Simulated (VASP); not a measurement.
## Li2Se: relaxation of cell and atoms with vdW-DF

Crystal: Li2Se.

```
Se Li
1.0
     0.00000    3.00250    3.00250
     3.00250    0.00000    3.00250
     3.00250    3.00250    0.00000
Se Li
1 2
Direct
  0.00000 0.00000 0.00000
  0.75000 0.75000 0.75000
  0.25000 0.25000 0.25000
```

* Program: VASP 6.6.1
* Task: relaxation of cell and atoms
* Functional: vdW-DF
* Potentials or basis: VASP PAW PBE potentials, release 64 (Se, Li_sv)
* Cutoff: 600 eV
* k mesh: 8 × 8 × 8
* Occupations: fermi-dirac, width 0.05 eV
* Spin: no spin polarisation
* Further INCAR settings: ALGO = Normal; EDIFF = 1e-06; IBRION = 2; EDIFFG = -0.01; NSW = 60; ISIF = 3

* Relaxed volume: 18.64 Å³/atom
* Relaxed cell: a = 4.292 Å, b = 4.292 Å, c = 4.292 Å, α = 60.00°, β = 60.00°, γ = 60.00°
* Space group after relaxing (to 0.05 Å): Fm-3m (No. 225)
* Energy gained by relaxing: 2.2 meV/atom
* Ionic steps: 3
* Pressure after relaxing: 0.0 GPa
* Band gap on the k mesh: 3.26 eV, indirect (least direct gap 3.53 eV)

The path:
```
step  energy change (eV)  largest force (eV/Å)  pressure (GPa)  volume (Å³)
   1              0.0000                0.0000            1.17        54.14
   2             -0.0053                0.0000            0.48        55.17
   3             -0.0066                0.0000            0.04        55.92
```

Final structure:
```yaml
crystal:
  lattice:
    - [0.00000, 3.03506, 3.03506]
    - [3.03506, 0.00000, 3.03506]
    - [3.03506, 3.03506, 0.00000]
  atoms:
    - { symbol: Se, position: [0.00000, 0.00000, 0.00000] }
    - { symbol: Li, position: [0.75000, 0.75000, 0.75000] }
    - { symbol: Li, position: [0.25000, 0.25000, 0.25000] }
```

Levels at points of the mesh, in eV from the valence-band top:
| k point | band 2 | band 3 | band 4 | band 5 | band 6 | band 7 | band 8 | band 9 | band 10 |
| --- | --- | --- | --- | --- | --- | --- | --- | --- | --- |
| (0.00, 0.00, 0.00) | -45.65 | -11.28 | 0.00 | 0.00 | 0.00 | 3.53 | 5.76 | 5.76 | 5.76 |
| (0.50, 0.00, 0.00) | -45.66 | -10.95 | -2.71 | -0.49 | -0.49 | 5.18 | 6.10 | 6.10 | 8.12 |
| (0.50, 0.50, 0.00) | -45.65 | -10.85 | -2.14 | -1.33 | -1.33 | 3.26 | 6.26 | 10.32 | 10.32 |

Run time: 94 s on 1 thread of AMD EPYC 9R45 (Zen 5), with other jobs on the host, peak memory 0.43 GiB.

Caveat: the cutoff is under 1.25 times the usual one of these potentials, so pressure, stress and relaxed cells hold a basis-set (Pulay) error; the PAW data sets were made with another functional, which shifts forces and pressure a little. A k mesh can miss the band edges.
